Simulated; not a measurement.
Which state of YbMg₂ comes out lowest in this cell?

The cell (12 atoms) is YbMg₂ as a measured crystal structure (space group P6_3/mmc). Source: COD entry 1536919; it may be a high-temperature, high-pressure or metastable form.

```
CELL_PARAMETERS angstrom
6.23380 0.00000 0.00000
-3.11690 5.39863 0.00000
0.00000 0.00000 10.10010
ATOMIC_POSITIONS crystal
Mg 0.83040 0.66080 0.25000
Mg 0.16960 0.83040 0.75000
Mg 0.33920 0.16960 0.25000
Mg 0.16960 0.33920 0.75000
Mg 0.83040 0.16960 0.25000
Mg 0.66080 0.83040 0.75000
Yb 0.33333 0.66667 0.06146
Yb 0.66667 0.33333 0.56146
Yb 0.33333 0.66667 0.43854
Yb 0.66667 0.33333 0.93854
Mg 0.00000 0.00000 0.00000
Mg 0.00000 0.00000 0.50000
```

Numbers behind element symbols give the atom's place in this list.

These are results of DFT, PBE+U, PAW, plane waves, scalar-relativistic, not measurements.

- Hubbard term (Dudarev form): U − J = 4.3 eV on Yb f, on Löwdin-orthonormalised all-electron atomic orbitals
- Plane-wave cutoff: 420 eV
- k-point mesh: 4×4×2 (Γ-centred)
- Occupations: Fermi–Dirac smearing, 0.1 eV

Spin–orbit coupling is left out, so orbital moments of the f shell are missing. A static U favours moments and orbital order; the result depends on U and need not be the measured state. The U is a test value, not one fitted to this metal, and a U on a metal's d shells tends to overstate moments.

Orders that need a larger cell or non-collinear spins weren't tried.

Question: The cell was converged 5 times from various starts and settings. Describe the lowest state found.

Answer: Non-magnetic, no gap on the k-mesh.

Run time: the run behind this (12 atoms in its input) took 21 s (wall time) on 4 threads of Arm Neoverse V1, with a peak memory of 1.3 GiB. Launch command: `dft run input.yaml --threads 4 --pin off --max-ram 9216MiB --backend cpu --events-out ev --progress --plain --runs-dir out`. The host was shared, and the program was a development build.
